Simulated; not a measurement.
# In2Pt (Damiaoite) (P1): convergence with smearing width

Aim: find how far smearing width must go before the results for In2Pt (Damiaoite) settle, at PBE. This setting moves, with any that are tied to it; all else stays.

Everything below comes from runs of the program. Logs are shortened: lines on timing, memory, paths and dates and some standing lists are left out, and cuts for length are marked.

## (1) The cell of the first run

The typed cell holds 3 atoms: a = 4.500 Å, b = 4.500 Å, c = 4.500 Å, α = 60.00°, β = 60.00°, γ = 60.00°.

The cell isn't the ideal one: atoms moved at random, drawn with an rms of 0.05 Å.

## (2) With smearing width 0.3 eV

Contents of input.yaml:

```yaml
crystal:
  lattice:
    - [0.0, 3.182, 3.182]
    - [3.182, 0.0, 3.182]
    - [3.182, 3.182, 0.0]
  atoms:
    - { symbol: Pt, position: [-0.007293, 0.013854, 0.009663] }
    - { symbol: In, position: [0.751925, 0.746767, 0.750918] }
    - { symbol: In, position: [0.252329, 0.23874, 0.237657] }
hamiltonian:
  xc: pbe
  pseudopotentials: { kind: paw }
kpoints:
  mp_grid: { grid: [5, 5, 5] }
scf:
  occupations: { method: methfessel_paxton, width: 0.3 }
output:
  forces: true
  stress: true
  eigenvalues: true
```

Potentials or basis: built-in PAW.

On the command line:

```console
$ dft run input.yaml --threads 2 --pin off --max-ram 5632MiB --backend cpu --events-out ev --progress --plain --runs-dir out
```

Log:

```text
Warning: RAYON_NUM_THREADS=2 ignored (pool sized by the plan → 2); use --threads N
Engine: dft, aarch64-unknown-linux-gnu
Pseudopotentials: kind: paw
Pseudopotential: Pt, paw, valence charge 18, recommended cutoff 420 eV (normal), Pt.paw
Pseudopotential: In, paw, valence charge 13, recommended cutoff 420 eV (normal), In.paw
Functional definition: PBE
  parameter kappa = 0.804
  parameter beta = 0.06672455060314922
  exchange = pbe_x(kappa = kappa, mu = beta*pi^2/3)
  correlation = pbe_c(beta = beta)
Crystal: 3 atoms, lattice volume = 64.436 Å³
Basis set: ecut = 420 eV, 1243 PW (Γ), exchange–correlation on 64×64×64 points (8 copies of the dense FFT grid, shifted against one another)
Bands: 27, of which v1, the nominal top of the filled ones, is band 22 counted from 1 (21 counted from 0)
Symmetry: 1 space group operations
Space group: P1 (ITA 1), of the structure as read, at distance tolerance 4.0e-5 Å
k-points: 63 of 125 (time reversal used)
Non-local potential: Pt, projectors of the file, l = 0: 3, l = 1: 2, l = 2: 2, l = 3: 1
Non-local potential: In, projectors of the file, l = 0: 2, l = 1: 2, l = 2: 2, l = 3: 2
PAW form: soft (Blöchl's): semilocal exchange-correlation on the pseudo side does not see the compensation charge
PAW one-centre angular grid: Pt, 590 points (default); XC on 64 Gauss nodes
PAW one-centre angular grid: In, 590 points (default); XC on 64 Gauss nodes
Initial density: superposition of atomic densities (neutral atoms: chi_scale 0, normalization atom), corrected by the library's trained network
Initial wavefunctions: pseudopotential atomic-orbital guess
Functional: x = pbe(κ = 0.804, μ = 0.2195149727645171), c = pbe(β = 0.06672455060314922)
SCF iter   1: F=—  HF=-23719.985904 eV  |F-HF|=—  |Δ(HF+E_count)|=         —  Δρ=2.08e-3  dr2=2.92e-3  ethr=1.77e-3  ⟨swp⟩=5.1  Hψ=6519  notcnv=0
preconditioner: auto → LDOS  [metal: Δε(μ)=0.013 eV  Ē_g=14.172 eV  σ=0.300 eV  W_gap=0.04  n_scr=14 (ndim 8)  ℏωp=27.8 eV  f_vac=0.034  D(μ)=1.51/eV (n_scr^D=14)  β→1.0]
SCF iter   2: F=—  HF=-23719.986283 eV  |F-HF|=—  |Δ(HF+E_count)|=   3.79e-4  S|Δr|=    0.00e0  Δρ=9.23e-4  dr2=5.13e-4  ethr=6.65e-6  ⟨swp⟩=2.4  Hψ=3484  notcnv=0
SCF iter   3: F=—  HF=-23719.986182 eV  |F-HF|=—  |Δ(HF+E_count)|=   1.01e-4  S|Δr|=    0.00e0  Δρ=2.94e-4  dr2=7.15e-5  ethr=1.17e-6  ⟨swp⟩=2.0  Hψ=3011  notcnv=0
SCF iter   4: F=—  HF=-23719.986158 eV  |F-HF|=—  |Δ(HF+E_count)|=   2.46e-5  S|Δr|=    0.00e0  Δρ=7.69e-5  dr2=4.77e-6  ethr=1.63e-7  ⟨swp⟩=2.0  Hψ=2774  notcnv=0
SCF iter   5: F=—  HF=-23719.986157 eV  |F-HF|=—  |Δ(HF+E_count)|=   5.74e-7  S|Δr|=    0.00e0  Δρ=1.44e-5  dr2=1.53e-7  ethr=1.08e-8  ⟨swp⟩=2.0  Hψ=2098  notcnv=0
SCF iter   6: F=-23719.986157 eV  HF=-23719.986157 eV  |F-HF|=1.42e-10  |Δ(HF+E_count)|=   2.06e-8  S|Δr|=    0.00e0  Δρ=3.56e-6  dr2=5.73e-9  ethr=2.27e-10  ⟨swp⟩=5.9  Hψ=7046  notcnv=0
SCF 1 converged in 6 iterations: F = -23719.986157 eV  dr2 = 5.73e-9
SCF converged after 6 iterations
Stability not checked: this state was not tested for a lower state beside it, because cold or Methfessel-Paxton smearing, or corrected tetrahedra, fill the levels in a way that the test cannot read (fill_not_monotonic; see scf.lower_state_search)
Free energy (F): -23719.986157 eV
Harris-Foulkes:  -23719.986157 eV  (|F-HF|=1.42e-10)
Internal energy: -23719.974707 eV  (E = F + TS)
E sigma→0 (E₀):  -23719.983295 eV
Entropy (-TS):   -0.011450 eV (-3.817 meV/atom)
Fermi energy:    13.729066 eV
Step filling:    the computed levels leave a gap of 0.0015 eV = 0.0 smearing widths at the electron count; against every level under it full and every level over it empty, smearing changes F+E_penalty+E_count by -9.457 meV and its σ→0 estimate by -6.594 meV
--- Per-component energies (eV) ---
  E_band       = -260.632953
  E_kinetic    = 1129.126611
  E_local      = -4334.476801  (includes V_loc(G=0)·N_el)
  E_nonlocal   = 933.950065
  E_hartree    = 1706.506201
  E_xc         = -694.784837
  E_vxc        = -504.741067  (∫ρ·V_xc dr)
  E_paw        = -17765.015891  (= ΣΔE_a)
  E_vpaw       = -897.501226  (= ΣTr[D̂ρ^β])
  E_aug_tail   = 0.000247  (compensation charges beyond the density's cutoff)
  E_ewald      = -4695.280301
  E_smearing   = -0.011450  (= −TS)
  E_closure    = -0.000000  (closes the sum)
  Σ components = -23719.986157   (vs F -23719.986157, Δ=0.00e0)
--- Forces (eV/Å), atoms counted from 1 ---
  atom   1  Pt    -0.99100809    -0.26237164    -0.42842468
  atom   2  In     0.22940178    -0.10577078     0.06627078
  atom   3  In     0.76160614     0.36816397     0.36217901
  max |Σ_I F_I| component: 2.51e-5 eV/Å
--- Stress (GPa, compression-positive) ---
        6.654475       0.851372       1.389932
        0.851372       7.184830       1.658436
        1.389932       1.658436       7.108038
  P = ⅓ Tr σ = 6.9824 GPa (69.824 kbar)
--- Band table (eV; the first three rows and the last of 63) ---
  k-point 0: bands = ["-84.6299", "-38.9053", "-38.8851", "-38.8808", "-1.1417", "-1.1404", "-0.9539", "-0.9493", "-0.9484", "-0.6321", "-0.6218", "-0.6208", "-0.3903", "-0.3896", "3.6880", "9.3610", "9.4102", "9.4484", "10.7756", "10.7840", "14.7130", "17.9122", "17.9254", "18.1034", "18.4320", "18.4976", "18.6382"]
  k-point 1: bands = ["-84.6299", "-38.9054", "-38.8852", "-38.8810", "-1.0745", "-1.0729", "-0.9431", "-0.9208", "-0.9163", "-0.6594", "-0.6505", "-0.6414", "-0.4677", "-0.4645", "4.1875", "8.8784", "9.5537", "9.5787", "10.7086", "10.7156", "13.7399", "15.9120", "16.5094", "16.6778", "18.4184", "18.8625", "18.9866"]
  k-point 2: bands = ["-84.6299", "-38.9054", "-38.8853", "-38.8812", "-0.9054", "-0.8995", "-0.8747", "-0.8382", "-0.8305", "-0.7390", "-0.7324", "-0.7266", "-0.6602", "-0.6449", "5.4875", "7.8203", "9.7565", "9.7867", "10.7364", "10.7790", "11.0915", "15.2492", "15.4909", "16.6165", "17.3783", "18.4436", "18.6670"]
  k-point 62: bands = ["-84.6299", "-38.9057", "-38.8853", "-38.8811", "-0.9342", "-0.8968", "-0.8805", "-0.8535", "-0.8136", "-0.7437", "-0.7352", "-0.7090", "-0.6649", "-0.6369", "6.4410", "7.6209", "9.6086", "10.0367", "10.2873", "10.6489", "11.0006", "12.6384", "14.4334", "16.6115", "18.9165", "19.5486", "20.8975"]
```

Wall time 4.2 s (2 threads of Arm Neoverse V2, shared host); peak memory 0.41 GiB.

What came out:

- Free energy: -23719.9862 eV
- Pressure: 7.0 GPa
- Largest force: 1.111 eV/Å
- Band gap on the k mesh: none (metal or under the smearing width)

## (3) With smearing width 0.2 eV

Edit input.yaml of step 2 so:

```diff
@@ -15,3 +15,3 @@
 scf:
-  occupations: { method: methfessel_paxton, width: 0.3 }
+  occupations: { method: methfessel_paxton, width: 0.2 }
 output:
```

Potentials or basis: built-in PAW.

On the command line:

```console
$ dft run input.yaml --threads 2 --pin off --max-ram 5632MiB --backend cpu --events-out ev --progress --plain --runs-dir out
```

Run time: 4.2 s. Hardware: 2 threads of Arm Neoverse V2, shared host; peak memory 0.41 GiB.

What came out:

| Item | Value |
| --- | --- |
| Free energy | -23719.9825 eV |
| Pressure | 7.0 GPa |
| Largest force | 1.110 eV/Å |
| Band gap on the k mesh | none (metal or under the smearing width) |

## (4) With smearing width 0.15 eV

Edit input.yaml of step 3 so:

```diff
@@ -15,3 +15,3 @@
 scf:
-  occupations: { method: methfessel_paxton, width: 0.2 }
+  occupations: { method: methfessel_paxton, width: 0.15 }
 output:
```

On the command line:

```console
$ dft run input.yaml --threads 2 --pin off --max-ram 5632MiB --backend cpu --events-out ev --progress --plain --runs-dir out
```

Wall time 4.3 s (2 threads of Arm Neoverse V2, shared host); peak memory 0.41 GiB.

Results:

```
Free energy            : -23719.9808 eV
Pressure               : 7.0 GPa
Largest force          : 1.110 eV/Å
Band gap on the k mesh : none (metal or under the smearing width)
```

## (5) With smearing width 0.1 eV

Edit input.yaml of step 4 so:

```diff
@@ -15,3 +15,3 @@
 scf:
-  occupations: { method: methfessel_paxton, width: 0.15 }
+  occupations: { method: methfessel_paxton, width: 0.1 }
 output:
```

On the command line:

```console
$ dft run input.yaml --threads 2 --pin off --max-ram 5632MiB --backend cpu --events-out ev --progress --plain --runs-dir out
```

It took 4.5 s on 2 threads of Arm Neoverse V2, shared host; peak memory 0.41 GiB.

What came out:

- Free energy: -23719.9788 eV
- Pressure: 7.0 GPa
- Largest force: 1.110 eV/Å
- Band gap on the k mesh: none (metal or under the smearing width)

## (6) With smearing width 0.05 eV

Edit input.yaml of step 5 so:

```diff
@@ -15,3 +15,3 @@
 scf:
-  occupations: { method: methfessel_paxton, width: 0.1 }
+  occupations: { method: methfessel_paxton, width: 0.05 }
 output:
```

Potentials or basis: built-in PAW.

On the command line:

```console
$ dft run input.yaml --threads 2 --pin off --max-ram 5632MiB --backend cpu --events-out ev --progress --plain --runs-dir out
```

It took 4.9 s on 2 threads of Arm Neoverse V2, shared host; peak memory 0.41 GiB.

It converged, with:

```
Free energy            : -23719.9772 eV
Pressure               : 7.0 GPa
Largest force          : 1.107 eV/Å
Band gap on the k mesh : none (metal or under the smearing width)
```

## (7) With smearing width 0.025 eV

Edit input.yaml of step 6 so:

```diff
@@ -15,3 +15,3 @@
 scf:
-  occupations: { method: methfessel_paxton, width: 0.05 }
+  occupations: { method: methfessel_paxton, width: 0.025 }
 output:
```

On the command line:

```console
$ dft run input.yaml --threads 2 --pin off --max-ram 5632MiB --backend cpu --events-out ev --progress --plain --runs-dir out
```

It took 5.1 s on 2 threads of Arm Neoverse V2, shared host; peak memory 0.41 GiB.

Results (log left out):

```yaml
Free_energy: -23719.9766 eV
Pressure: 6.9 GPa
Largest_force: 1.108 eV/Å
Band_gap_on_the_k_mesh: none (metal or under the smearing width)
```

## (8) With smearing width 0.01 eV

Edit input.yaml of step 7 so:

```diff
@@ -15,3 +15,3 @@
 scf:
-  occupations: { method: methfessel_paxton, width: 0.025 }
+  occupations: { method: methfessel_paxton, width: 0.01 }
 output:
```

On the command line:

```console
$ dft run input.yaml --threads 2 --pin off --max-ram 5632MiB --backend cpu --events-out ev --progress --plain --runs-dir out
```

It took 5.4 s on 2 threads of Arm Neoverse V2, shared host; peak memory 0.41 GiB.

It converged, with:

| Quantity | Value |
| --- | --- |
| Free energy | -23719.9764 eV |
| Pressure | 6.9 GPa |
| Largest force | 1.108 eV/Å |
| Band gap on the k mesh | none (metal or under the smearing width) |

## (9) With smearing width 0.005 eV

Edit input.yaml of step 8 so:

```diff
@@ -15,3 +15,3 @@
 scf:
-  occupations: { method: methfessel_paxton, width: 0.01 }
+  occupations: { method: methfessel_paxton, width: 0.005 }
 output:
```

Potentials or basis: built-in PAW.

On the command line:

```console
$ dft run input.yaml --threads 2 --pin off --max-ram 5632MiB --backend cpu --events-out ev --progress --plain --runs-dir out
```

Wall time 5.5 s (2 threads of Arm Neoverse V2, shared host); peak memory 0.41 GiB.

It converged, with:

```
Free energy            : -23719.9764 eV
Pressure               : 6.9 GPa
Largest force          : 1.109 eV/Å
Band gap on the k mesh : none (metal or under the smearing width)
```

## (10) Summary

| smearing width | energy less the tightest run, at zero smearing (meV/atom) | pressure (GPa) | largest force (eV/Å) | SCF cycles | CPU time (s) | peak memory (GiB) |
| --- | --- | --- | --- | --- | --- | --- |
| 0.3 eV | -2.31 | 6.98 | 1.111 | 6 | 8.3 | 0.41 |
| 0.2 eV | -1.52 | 7.03 | 1.110 | 6 | 8.3 | 0.41 |
| 0.15 eV | -1.02 | 7.00 | 1.110 | 6 | 8.5 | 0.41 |
| 0.1 eV | -0.50 | 6.97 | 1.110 | 7 | 8.8 | 0.41 |
| 0.05 eV | -0.16 | 6.96 | 1.107 | 8 | 9.6 | 0.41 |
| 0.025 eV | -0.05 | 6.94 | 1.108 | 8 | 10 | 0.41 |
| 0.01 eV | -0.01 | 6.92 | 1.108 | 9 | 11 | 0.41 |
| 0.005 eV | 0.00 | 6.91 | 1.109 | 10 | 11 | 0.41 |

Against the tightest run, the energy stays within 1 meV/atom from 0.1 eV on; the pressure stays within 0.1 GPa from 0.15 eV on; the largest force stays within 0.005 eV/Å from 0.3 eV on. Narrower smearing needs a denser k mesh, so at a fixed mesh the narrowest width isn't the most accurate. The tightest run that finished is the yardstick and may itself not be fully converged.
